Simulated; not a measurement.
YS:

```
CELL_PARAMETERS angstrom
0.00000 2.74365 2.74365
2.74365 0.00000 2.74365
2.74365 2.74365 0.00000
ATOMIC_POSITIONS crystal
Y 0.50000 0.50000 0.50000
S 0.00000 0.00000 0.00000
```

Base run:

| Item | Value |
| --- | --- |
| Program | unnamed code |
| Functional | PBEsol |
| Potentials or basis | all-electron LAPW, scalar-relativistic |
| Cutoff | 192 eV (chosen from the basis error) |
| Basis error allowed | 0.001 eV/atom |
| k mesh | 8 × 8 × 8 |
| Occupations | fermi-dirac, width 0.05 eV |
| Spin | no spin polarisation |

Its results: pressure -1.4 GPa.

The run is repeated on the same cell with these changes: functional from PBEsol to r2SCAN. What comes out?

Pressure 2.3 GPa.

Of two timed runs behind this (inputs of 2 atoms), the shorter needed 8.5 s of wall time and the longer 11 s, on one thread of Arm Neoverse V2. The hosts were shared, so the times are rough. The program was a development build.
